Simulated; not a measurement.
How the vibrations of W change with volume

All numbers below come from an electronic-structure code, DFT LDA, scalar-relativistic, plane waves, PAW. Plane waves to 420 eV; Γ-centred k mesh 20×20×20; Fermi-Dirac smearing of 0.15 eV. No spin polarisation. Phonons by linear response, acoustic sum rule imposed.

Equilibrium structure at this level:
```
CELL_PARAMETERS angstrom
-1.56766 1.56766 1.56766
1.56766 -1.56766 1.56766
1.56766 1.56766 -1.56766
ATOMIC_POSITIONS crystal
W 0.00000 0.00000 0.00000
```

In a metal, frequencies depend on the k mesh and the smearing, soft modes most. Some empty bands missed the eigensolver's threshold. Spin–orbit coupling is left out, which matters for heavy elements.

Cells at 0.98 and 1.02 times the equilibrium volume were relaxed in shape and atoms as far as symmetry leaves them free; γ = −d ln ν / d ln V, modes matched by rank. Linear response on a 2×2×2 q mesh; q in fractions of the reciprocal vectors.

Problem. Give the frequencies (cm⁻¹) at the three volumes and the mode Grüneisen parameters.

Solution.
```tsv
q	0.98 V	V	1.02 V	γ	degeneracy
0.00 0.00 -0.50	142	136	130	2.24	1
0.00 0.00 -0.50	151	148	145	0.94	1
0.00 0.00 -0.50	235	225	215	2.22	1
-0.50 -0.50 -0.50	186	178	170	2.23	3
```

Problem. What pressures hold the two strained cells, and what bulk modulus follows?

Solution. 7.05 GPa at 0.98 V and -6.37 GPa at 1.02 V, so B = −dP/d ln V ≈ 335 GPa.

Cost: 6 runs of about 2.1 core-minutes in all, on Intel Xeon 6975P-C (Granite Rapids) (shared hosts).